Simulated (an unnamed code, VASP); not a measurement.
**Sn24O47 (V_O) in two plane-wave programs**

Wanted: the spread between two codes on one cell, functional and k mesh. The cell is taken from a series of runs on this material, whose earlier steps may have relaxed, scaled, displaced or heated it; both programs get it as it stands.

Program: the unnamed code. Level of theory: plane waves, with VASP 6.6.1 beside it; r2SCAN. Results are calculated unless marked as measured.

## (1) The starting structure

The cell holds 71 atoms: 24 Sn and 47 O. Cell: a = 9.373 Å, b = 9.373 Å, c = 9.458 Å, α = 90.0°, β = 90.0°, γ = 90.0°. It derives from SnO2 (SnO2 (P4_2/mnm)). Nearest the centre at fractional (0.403, 0.597, 0.500): Sn9 at 1.87 Å, Sn24 at 1.94 Å, Sn22 at 1.95 Å, O52 at 2.56 Å, O36 at 2.84 Å, O32 at 2.84 Å, O66 at 2.84 Å, O70 at 2.84 Å.

Structure file:

```xyz
71
Lattice="9.3728 0.0000 0.0000 0.0000 9.3728 0.0000 0.0000 0.0000 9.4580" Properties=species:S:1:pos:R:3 pbc="T T T"
Sn    2.3348    2.3559    1.5739
Sn    9.3516    0.0249    9.4560
Sn    2.3249    2.3304    4.7273
Sn    0.0261    9.3498    3.1630
Sn    2.3359    2.3579    7.8812
Sn    0.0266    9.3506    6.2911
Sn    2.3369    7.0409    1.5664
Sn    9.3557    4.6992    9.4562
Sn    2.4584    6.9181    4.7273
Sn    9.3668    4.6889    3.1507
Sn    2.3353    7.0398    7.8880
Sn    9.3664    4.6881    6.3031
Sn    7.0151    2.3622    1.5827
Sn    4.6773    0.0208    9.4559
Sn    7.0325    2.3440    4.7269
Sn    4.6885    0.0099    3.1510
Sn    7.0138    2.3618    7.8711
Sn    4.6875    0.0098    6.3034
Sn    7.0187    7.0405    1.5729
Sn    4.7035    4.6730    9.4555
Sn    7.0462    7.0516    4.7267
Sn    4.6236    4.7515    3.1942
Sn    7.0205    7.0417    7.8801
Sn    4.6234    4.7544    6.2583
O     0.8949    3.7721    1.5677
O     3.7651    0.9268    1.5830
O     1.4269    1.4358    9.4557
O     3.2581    3.2602    9.4576
O     0.9052    3.7733    4.7269
O     3.7696    0.9202    4.7270
O     1.4307    1.4256    3.1466
O     3.2203    3.2883    3.1659
O     0.8951    3.7729    7.8869
O     3.7683    0.9311    7.8715
O     1.4316    1.4258    6.3088
O     3.2200    3.2910    6.2879
O     0.9121    8.4646    1.5651
O     3.7657    5.6170    1.5540
O     1.4128    6.1245    9.4570
O     3.2515    7.9641    9.4555
O     0.9719    8.4044    4.7270
O     1.4535    6.0893    3.1438
O     3.2911    7.9200    3.1453
O     0.9113    8.4641    7.8891
O     3.7595    5.6117    7.9000
O     1.4562    6.0856    6.3092
O     3.2865    7.9238    6.3106
O     5.5764    3.7999    1.6238
O     8.4538    0.9238    1.5903
O     6.0937    1.4646    9.4565
O     7.9114    3.2832    9.4553
O     5.5853    3.7907    4.7268
O     8.4735    0.9033    4.7269
O     6.1145    1.4346    3.1561
O     7.9406    3.2637    3.1568
O     5.5758    3.8002    7.8291
O     8.4530    0.9232    7.8639
O     6.1133    1.4353    6.2971
O     7.9415    3.2625    6.2976
O     5.6034    8.4809    1.5671
O     8.4459    5.6086    1.5826
O     6.1168    6.1179    9.4545
O     7.9402    7.9501    9.4564
O     5.6028    8.4710    4.7273
O     8.4567    5.6072    4.7268
O     6.0854    6.1561    3.1662
O     7.9501    7.9454    3.1452
O     5.6038    8.4809    7.8863
O     8.4500    5.6118    7.8711
O     6.0890    6.1557    6.2880
O     7.9507    7.9461    6.3075
```

## (2) VASP: single point, r2SCAN

With cell and atoms fixed, the geometry can't cause a difference; cores, projectors, grids and the points listed under the comparison can.

Lines of VASP's logs that name or quote its potential files are left out.

The input, INCAR:

```
SYSTEM = Sn24O47
PREC = Accurate
ENCUT = 580
EDIFF = 1E-06
NELM = 120
ISMEAR = -1
SIGMA = 0.01
LREAL = Auto
ALGO = Normal
METAGGA = R2SCAN
LASPH = .TRUE.
NBANDS = 360
LORBIT = 11
LWAVE = .FALSE.
LCHARG = .FALSE.
ISIF = 2
ISYM = 0
GGA_COMPAT = .FALSE.
EFERMI = MIDGAP
LMIXTAU = .TRUE.
KPAR = 4
```

The input, POSCAR:

```
Sn24O47
1.0
    9.3727705270      0.0000000000      0.0000000000
    0.0000000000      9.3727705270      0.0000000000
    0.0000000000      0.0000000000      9.4580137286
Sn O
24 47
Direct
    0.2491038983      0.2513603321      0.1664093756
    0.9977366199      0.0026607766      0.9997921972
    0.2480522428      0.2486321855      0.4998242888
    0.0027884019      0.9975457286      0.3344251077
    0.2492198341      0.2515639609      0.8332788946
    0.0028344231      0.9976321816      0.6651566553
    0.2493321502      0.7512097039      0.1656132569
    0.9981803880      0.5013713421      0.9998052612
    0.2622887710      0.7381044864      0.4998180107
    0.9993654173      0.5002666720      0.3331286114
    0.2491610452      0.7510949001      0.8340020541
    0.9993206103      0.5001845588      0.6664283434
    0.7484571656      0.2520328792      0.1673376677
    0.4990274121      0.0022163955      0.9997760376
    0.7503103503      0.2500808615      0.4997803332
    0.5002274111      0.0010558459      0.3331551861
    0.7483211134      0.2519874050      0.8322100078
    0.5001151430      0.0010494710      0.6664591303
    0.7488376036      0.7511642301      0.1662995871
    0.5018271625      0.4985688941      0.9997360171
    0.7517702150      0.7523535937      0.4997577038
    0.4933063375      0.5069498495      0.3377292123
    0.7490324251      0.7512931280      0.8331687702
    0.4932846764      0.5072516037      0.6616914677
    0.0954824615      0.4024505417      0.1657494392
    0.4017012950      0.0988821484      0.1673758894
    0.1522382170      0.1531890451      0.9997519717
    0.3476081991      0.3478394727      0.9999550476
    0.0965747146      0.4025833035      0.4997757709
    0.4021911334      0.0981760667      0.4997895563
    0.1526471483      0.1521018822      0.3326897891
    0.3435826418      0.3508324911      0.3347370051
    0.0955017607      0.4025341587      0.8338881069
    0.4020487369      0.0993389640      0.8322593889
    0.1527372537      0.1521180262      0.6670306279
    0.3435484713      0.3511198223      0.6648250138
    0.0973086329      0.9031021316      0.1654801393
    0.4017659278      0.5992944532      0.1643082278
    0.1507393034      0.6534376970      0.9998879243
    0.3469043429      0.8497106609      0.9997319787
    0.1036920856      0.8966781861      0.4997908044
    0.1550775839      0.6496775327      0.3323919784
    0.3511293864      0.8449999066      0.3325529277
    0.0972233228      0.9030567064      0.8341171209
    0.4011071279      0.5987279750      0.8352693395
    0.1553650529      0.6492808391      0.6670748304
    0.3506463063      0.8454061193      0.6672232354
    0.5949598236      0.4054145593      0.1716814634
    0.9019570022      0.0985603181      0.1681386793
    0.6501492543      0.1562642841      0.9998430246
    0.8440847107      0.3502936978      0.9997097396
    0.5959068968      0.4044333715      0.4997715029
    0.9040598184      0.0963722511      0.4997745829
    0.6523631861      0.1530573866      0.3336958386
    0.8471977620      0.3482157042      0.3337697726
    0.5948954082      0.4054458754      0.8277703503
    0.9018678976      0.0985010550      0.8314511062
    0.6522443614      0.1531326059      0.6657977335
    0.8472934591      0.3480791165      0.6658527294
    0.5978334508      0.9048495123      0.1656853294
    0.9011067182      0.5983897383      0.1673294246
    0.6526092250      0.6527328966      0.9996266325
    0.8471574993      0.8482085302      0.9998323473
    0.5977760875      0.9037848998      0.4998172067
    0.9022609568      0.5982468620      0.4997692814
    0.6492675349      0.6568095177      0.3347663841
    0.8482163051      0.8477149290      0.3325439924
    0.5978855566      0.9048497465      0.8338252580
    0.9015487101      0.5987367963      0.8322191362
    0.6496494161      0.6567612852      0.6648307681
    0.8482779754      0.8477869221      0.6668910058
```

The input, KPOINTS:

```
Points of the shifted mesh
8
Reciprocal
 0.2500000000  0.2500000000  0.2500000000 1
 0.2500000000  0.2500000000  0.7500000000 1
 0.2500000000  0.7500000000  0.2500000000 1
 0.2500000000  0.7500000000  0.7500000000 1
 0.7500000000  0.2500000000  0.2500000000 1
 0.7500000000  0.2500000000  0.7500000000 1
 0.7500000000  0.7500000000  0.2500000000 1
 0.7500000000  0.7500000000  0.7500000000 1
```

PAW data sets: Sn_d and O (PBE family, release 64).

The run is started by

```
mpirun -np 8 vasp_std
```

Numbers of over 12 decimals in the logs are rounded to 6 here.

What it wrote:

```text
[banner, memory and clock lines left out]
running    8 mpi-ranks, on    1 nodes
[...]
|                                                                             |
|           W    W    AA    RRRRR   N    N  II  N    N   GGGG   !!!           |
|           W    W   A  A   R    R  NN   N  II  NN   N  G    G  !!!           |
|           W    W  A    A  R    R  N N  N  II  N N  N  G       !!!           |
|           W WW W  AAAAAA  RRRRR   N  N N  II  N  N N  G  GGG   !            |
|           WW  WW  A    A  R   R   N   NN  II  N   NN  G    G                |
|           W    W  A    A  R    R  N    N  II  N    N   GGGG   !!!           |
|                                                                             |
|     For optimal performance we recommend to set                             |
|       NCORE = 2 up to number-of-cores-per-socket                            |
|     NCORE specifies how many cores store one orbital (NPAR=cpu/NCORE).      |
|     This setting can greatly improve the performance of VASP for DFT.       |
[...]
|               ----> ADVICE to this user running VASP <----                  |
|                                                                             |
|     You enforced a specific xc type in the INCAR file but a different       |
|     [... a line on the potential file left out ...]
|     I HOPE YOU KNOW WHAT YOU ARE DOING!                                     |
|                                                                             |

 LDA part: xc-table for (None), standard interpolation
 POSCAR, INCAR and KPOINTS ok, starting setup
[...]
entering main loop
       N       E                     dE             d eps       ncg     rms          rms(c)
DAV:   1     0.145667668063E+05    0.14567E+05   -0.24906E+05  5776   0.303E+03
DAV:   2     0.273812723986E+04   -0.11829E+05   -0.11352E+05  5760   0.964E+02
DAV:   3    -0.727252065081E+03   -0.34654E+04   -0.32912E+04  5992   0.384E+02
DAV:   4    -0.120062087598E+04   -0.47337E+03   -0.46335E+03  6616   0.150E+02
[...]
DAV:  22    -0.100364208343E+04   -0.97262E-04   -0.40274E-05  6528   0.209E-02    0.151E-03
DAV:  23    -0.100364208620E+04   -0.27723E-05   -0.29234E-06  4768   0.534E-03    0.113E-03
DAV:  24    -0.100364208648E+04   -0.27224E-06   -0.90992E-07  3552   0.348E-03
   1 F= -.10036421E+04 E0= -.10036421E+04  d E =0.000000E+00
```

Hardware: 8 MPI ranks of Intel Xeon Platinum 8488C (Sapphire Rapids), shared host.

Parts of OUTCAR (step 2):

```text
 POSITION                                       TOTAL-FORCE (eV/Angst)
 -----------------------------------------------------------------------------------
      2.33479      2.35594      1.57390         0.000888     -0.002387     -0.007184
      9.35156      0.02494      9.45605         0.005472     -0.004327      0.001031
      2.32494      2.33037      4.72734         0.003516      0.002494      0.012000
      0.02614      9.34977      3.16300        -0.002912      0.001918     -0.011168
      2.33588      2.35785      7.88116         0.003285      0.003275     -0.007259
      0.02657      9.35058      6.29106        -0.004126      0.001760      0.011783
      2.33693      7.04092      1.56637         0.002194      0.003250      0.004661
      9.35572      4.69924      9.45617        -0.001105      0.000303     -0.001342
      2.45837      6.91808      4.72729         0.046753     -0.043590      0.001540
      9.36682      4.68888      3.15073        -0.004120     -0.005895     -0.000485
      2.33533      7.03984      7.88800        -0.003573     -0.000333     -0.005668
      9.36640      4.68812      6.30309         0.006774      0.000182     -0.000417
      7.01512      2.36225      1.58268         0.000531      0.002430     -0.001508
      4.67727      0.02077      9.45590         0.000753      0.003323     -0.000461
[...]
-----------------------------------------------------------------------------------
    total drift:                                0.019971     -0.030098      0.003358

  FREE ENERGIE OF THE ION-ELECTRON SYSTEM (eV)
  ---------------------------------------------------
  free  energy   TOTEN  =     -1003.6420864770 eV

  energy  without entropy=    -1003.6420864770  energy(sigma->0) =    -1003.64208648
```

The run ends at a pressure of 11.36 GPa, with forces up to 0.078 eV/Å.

## (3) the unnamed code: single point, r2SCAN

The unnamed code runs on its PAW soft_1 files.

The same cell, functional, mesh and smearing now go to the unnamed code.

The input, input.yaml:

```yaml
crystal:
  checkpoint: "../q0.relax.run"
  host: checkpoint
basis:
  ecutwfc: 500
  xc_grid: 2
hamiltonian:
  xc: r2scan
  pseudopotentials: { kind: paw, paw: { folder: soft_1 } }
kpoints:
  mp_grid: { grid: [2, 2, 2], shift: [0.5, 0.5, 0.5] }
scf:
  occupations: { method: fermi_dirac, width: 0.01 }
  max_iter: 60
output:
  forces: true
  eigenvalues: true
  charged_corrections:
    epsilon: [4.6, 4.6, 4.91]
    static_epsilon: [13.48, 13.48, 10.42]
    defect_position: [0.402971, 0.597029, 0.5]
  eigenstates: { localisation: true }
  populations: true
  band_densities: [{ bands: [v1, v1] }, { bands: [c1, c1] }]
  write_density: true
  write_potential: true
  volumetric_format: npy
checkpoint:
  read: "../q0.relax.run"
  write: "../q0.point.run"
  compress: false
  write_wavefunctions: false
  write_every: 100000
```

The run is started by

```
dft run input.yaml --threads 8 --pin off --max-ram 15073MiB --backend cpu --events-out ev --progress --plain --runs-dir out
```

What it wrote:

```text
crystal.checkpoint: the structure is that of <dir>, a `relax` run, at its step 6: its result, under r2scan at a charge of 0 e; 71 atoms read, 0 with a starting moment; crystal.structure_sha256 for this input is
Engine: dft, aarch64-unknown-linux-gnu
Pseudopotentials: kind: paw
Pseudopotential: Sn, paw, valence charge 14, recommended cutoff 500 eV (meta_gga), soft_1/Sn.paw
Pseudopotential: O, paw, valence charge 6, recommended cutoff 500 eV (meta_gga), soft_1/O.paw
Functional definition: r2SCAN
  parameter k0 = 0.174
  parameter k1 = 0.065
  parameter a1 = 4.9479
  exchange = r2scan_x(k0 = k0, k1 = k1, a1 = a1)
  correlation = r2scan_c
Crystal: 71 atoms, lattice volume = 830.875 Å³
Basis set: ecut = 500 eV, 21079 PW (Γ), exchange–correlation on 144×144×144 points (8 copies of the dense FFT grid, shifted against one another)
Bands: 380, of which v1, the nominal top of the filled ones, is band 309 counted from 1 (308 counted from 0)
Symmetry: 1 space group operations
Space group: P1 (ITA 1), of the structure as read, at distance tolerance 9.4e-5 Å
k-points: 4 of 8 (time reversal used)
Non-local potential: Sn, projectors of the file, l = 0: 2, l = 1: 2, l = 2: 2, l = 3: 1
Non-local potential: O, projectors of the file, l = 0: 2, l = 1: 2, l = 2: 1
PAW form: soft (Blöchl's): semilocal exchange-correlation on the pseudo side does not see the compensation charge
PAW frozen core: Sn, regenerated for the run's functional (the file was generated under x = pbe(κ = 0.804, μ = 0.219515), c = pbe(β = 0.066725))
PAW frozen core: O, regenerated for the run's functional (the file was generated under x = pbe(κ = 0.804, μ = 0.219515), c = pbe(β = 0.066725))
PAW one-centre angular grid: Sn, 590 points (default); XC on 160 Gauss nodes
PAW one-centre angular grid: O, 302 points (default); XC on 160 Gauss nodes
Initial density: read from a saved state, or passed on in memory by an earlier SCF of this step, an earlier step, the calling program or the single point that the run made first
Stability of the state it starts from, as read at its close in the unpolarized treatment: not read negative (Ritz values of 1 − χ₀K, real part plus size of imaginary part, from 1.0 to 1.5, by its mixing steps under no symmetry)
Initial wavefunctions: pseudopotential atomic-orbital guess — the wavefunctions supplied were not used: k-point sampling differs
Functional: x = r2scan, c = r2scan; τ floored in thin density (d = 2e-4 eV/Å³)
iter 1 solved again at ethr=1.24e-7 eV; its pass at ethr=3.10e-3 eV (dr2=7.67e-4 eV) is discarded
SCF iter   1: F=—  HF=-171659.093993 eV  |F-HF|=—  |Δ(HF+E_count)|=         —  Δρ=2.80e-4  dr2=4.68e-4  dr2_τ=2.50e-5  ethr=1.24e-7  ⟨swp⟩=9.0  Hψ=11296  notcnv=0
preconditioner: auto → Resta (q_TF=auto, 2.597 Å⁻¹)  ε∞=3.3  [insulator: Δε(μ)=2.366 eV  Ē_g=21.091 eV  σ=0.010 eV  W_gap=1.00  n_scr=250 (ndim 8)  ℏωp=32.0 eV  f_vac=0.021  D(μ)=0.00/eV (n_scr^D=0)  ε∞_Penn≈3.3]
SCF iter   2: F=—  HF=-171659.093887 eV  |F-HF|=—  |Δ(HF+E_count)|=   1.06e-4  Δρ=1.30e-4  dr2=4.71e-5  dr2_τ=1.27e-5  ethr=7.57e-8  ⟨swp⟩=2.0  Hψ=1998  notcnv=0
SCF iter   3: F=—  HF=-171659.094941 eV  |F-HF|=—  |Δ(HF+E_count)|=   1.05e-3  Δρ=5.97e-5  dr2=1.19e-5  dr2_τ=6.96e-7  ethr=7.63e-9  ⟨swp⟩=2.5  Hψ=2062  notcnv=0
SCF iter   4: F=—  HF=-171659.094940 eV  |F-HF|=—  |Δ(HF+E_count)|=   1.11e-6  Δρ=7.57e-6  dr2=3.58e-7  dr2_τ=3.98e-8  ethr=1.93e-9  ⟨swp⟩=2.5  Hψ=2398  notcnv=0
SCF iter   5: F=-171659.094940 eV  HF=-171659.094940 eV  |F-HF|=3.28e-8  |Δ(HF+E_count)|=   6.05e-8  Δρ=3.95e-6  dr2=9.87e-8  dr2_τ=1.20e-8  ethr=1.62e-11  ⟨swp⟩=15.5  Hψ=11352  notcnv=0
SCF 1 converged in 5 iterations: F = -171659.094940 eV  dr2 = 9.87e-8
  greatest PAW one-centre occupation: 0.996 electrons in one spin orbital (limit 2), on the Sn atom at site 59 (counted from 0), in its partial waves of l = 2
SCF converged after 5 iterations
Free energy (F): -171659.094940 eV
Harris-Foulkes:  -171659.094940 eV  (|F-HF|=3.28e-8)
Internal energy: -171659.094940 eV  (E = F + TS)
E sigma→0 (E₀):  -171659.094940 eV
Fermi energy:    11.762493 eV
--- Per-component energies (eV) ---
  E_band       = -1568.700367
  E_kinetic    = 12152.573416
  E_local      = -37192.890410  (includes V_loc(G=0)·N_el)
  E_nonlocal   = 5938.503851
  E_hartree    = 17129.449395
  E_xc         = -6101.638331
  E_vxc        = -6831.729990  (∫ρ·V_xc dr)
  E_paw        = -113370.936112  (= ΣΔE_a)
  E_vpaw       = -10320.489642  (= ΣTr[D̂ρ^β])
  E_aug_tail   = 0.015051  (compensation charges beyond the density's cutoff)
  E_vtau       = 426.422732  (kinetic-family band-sum trace: ∫τ·v_τ [+ j·A + Jᵃ·Aᵃ] dr)
  E_ewald      = -50230.318276
  E_core_change = 16.146476  (= ΣΔE_core)
  E_smearing   = -0.000000  (= −TS)
  E_closure    = 0.000000  (closes the sum)
  Σ components = -171659.094940   (vs F -171659.094940, Δ=0.00e0)
--- Forces (eV/Å), atoms counted from 1 ---
[...]
k-point 3: bands = [... 305 lower, 9.0009, 9.0444, 9.3513, 10.5767, 12.9436, 13.6237, 14.0666, 14.3839, ... 67 higher]
--- Löwdin populations: 71 sites ---
  site symbol       q [e]
     0     Sn     12.1189
     1     Sn     12.1210
     2      O      6.8752
     3      O      6.8743
     4      O      6.8752
     5      O      6.8734
     6     Sn     12.1184
     7     Sn     12.1277
     8      O      6.8787
     9      O      6.8752
    10      O      6.8739
    11      O      6.8694
    12     Sn     12.1190
    13     Sn     12.1278
    14      O      6.8751
    15      O      6.8742
    16      O      6.8738
    17      O      6.8693
    18     Sn     12.1183
    19     Sn     12.1175
    20      O      6.8744
    21      O      6.8674
    22      O      6.8758
    23      O      6.8758
[...]
63      O      6.8693
    64      O      6.8738
    65     Sn     12.1189
    66     Sn     12.3996
    67      O      6.8752
    68      O      6.8743
    69      O      6.8694
    70      O      6.8739
  spilling = 0.005161 (of n_electrons = 618.000000)
--- Band densities, each state counted as filled ---
  window                                       electrons  max residual (eV)  cut levels
  bands: [v1, v1]                               2.000000             2.3e-9           0
  bands: [c1, c1]                               2.000000             3.7e-4           0
```

Elapsed: 78 s, on 8 threads of Arm Neoverse V2, shared host; peak memory 7 GiB.

## (4) Side by side

Known differences besides the potentials themselves: VASP keeps PBE cores, the unnamed code makes them for the functional; the cutoff is 500 eV in the unnamed code and 580 eV in VASP (PREC = Accurate, projectors in real space). Total energies have different zeros and are not compared.

Both answers:

| quantity | unnamed code | VASP | difference |
| --- | --- | --- | --- |
| gap on the k mesh (eV) | 2.367 | 2.397 | -0.031 |

The largest component of a force difference here is 63 meV/Å. A gap on the mesh is an upper bound, since the band edges may lie between its points.

## (5) Outcome

| Property | Result |
| --- | --- |
| r.m.s. force difference (single point, r2SCAN) | 16 meV/Å |

What this shows: The r.m.s. force difference is 16 meV/Å (single point, r2SCAN), beyond the 12 meV/Å picked in this series as the mark of a large difference. What causes the difference of the single point, r2SCAN pair stays open here. How closely two codes agree says nothing of how well the functional describes the real material.

[Lines on the potential files, build, host, timing and source positions are cut from VASP's logs without a mark.]

[Logs are printed without paths, hosts, clocks, repeated set-up lines and the standing remarks that a program may print on its own settings, such as how far it seeks lower states.]

[Hosts, paths, dates, database ids (printed as entryN), source tags and the programs' standing remarks are cut or masked in the printed files.]

[VASP runs that did not converge can be left out without a line of their own.]
